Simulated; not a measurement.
**Compressing TiCo₂: a fit and a missing row**

TiCo₂, Fd-3m, a = 6.657 Å. The structure is a COD entry; whether it is the stable form wasn't checked. The program: PBE, PAW, 420 eV, Γ-centred 10×10×10 mesh on 6 atoms, Gaussian smearing 0.10 eV; collinear spin, largest moment 0.7 μB. Symmetry fixes shape and atoms, so the cell is only scaled; pressure is positive in compression.

```
V (Å³/atom) P (GPa)
     11.556        ?
     11.925     4.80
     12.294     0.02
     12.663    -4.88
     13.032    -9.02
     13.523   -13.37
```

Take V0 = 12.294 Å³/atom, count pressures from its P0 = 0.02 GPa, fit the third-order Birch–Murnaghan form to the other rows, and predict the missing pressure.

With the Eulerian strain f = ½[(V0/V)^(2/3) − 1] and y = (P − P0)/[3f(1 + 2f)^(5/2)], the form is the line y = B0 + 1.5 B0 (B0′ − 4) f. Rows (f, y): 0.01026, 147.6; -0.00976, 175.8; -0.01906, 174.2; -0.03077, 170.0. Means f = -0.01233, y = 166.90; Σ(Δf)² = 0.0009022, ΣΔfΔy = -0.5194; the slope is their ratio. y = 159.8 − 575.7 f GPa, so B0 = 159.8 GPa and B0′ = 4 + 2 × (-575.7)/(3 × 159.8) = 1.60. At V = 11.556, f = 0.02107, y = 147.67 and P = 10.37 GPa. The run gave 12.51 GPa, so the fit is 2.14 GPa too low, 8.3 % of the span of the series, against an rms of 0.36 GPa on the fitted rows. The row lies outside the fitted range. A fourth-order term fitted to the same rows gives P = 8.51 GPa at this row's volume (the line 10.37, the run 12.51), no gain. The records add, with no proof that it causes the miss: the largest moment runs from 0.00 to 1.13 μB along the series. With a term in f² added B0′ becomes -1.24, so this figure hangs on the form. A B0′ outside 2 to 8 is unusual except in layered or molecular crystals, and here it hangs on few rows.

The largest moment runs from 0.00 to 1.13 μB along the series, so B0 and B0′ hold the change of the moment too.

Wall time of the runs with 6 atoms in the input, where recorded: PBE single point (5 runs), 1.7 to 7.5 min each on one thread of Intel Xeon at 2.5 GHz (Skylake/Cascade Lake); PBE cell relaxation, 2.7 min on one thread of Arm Neoverse V2. Launch command: `dft run input.yaml --threads 1 --pin off --max-ram 2560MiB --backend cpu --events-out ev --progress --plain --runs-dir out`. The times give a sense of scale, and aren't a controlled comparison. The hosts were shared, so the times are rough. The program was a development build.
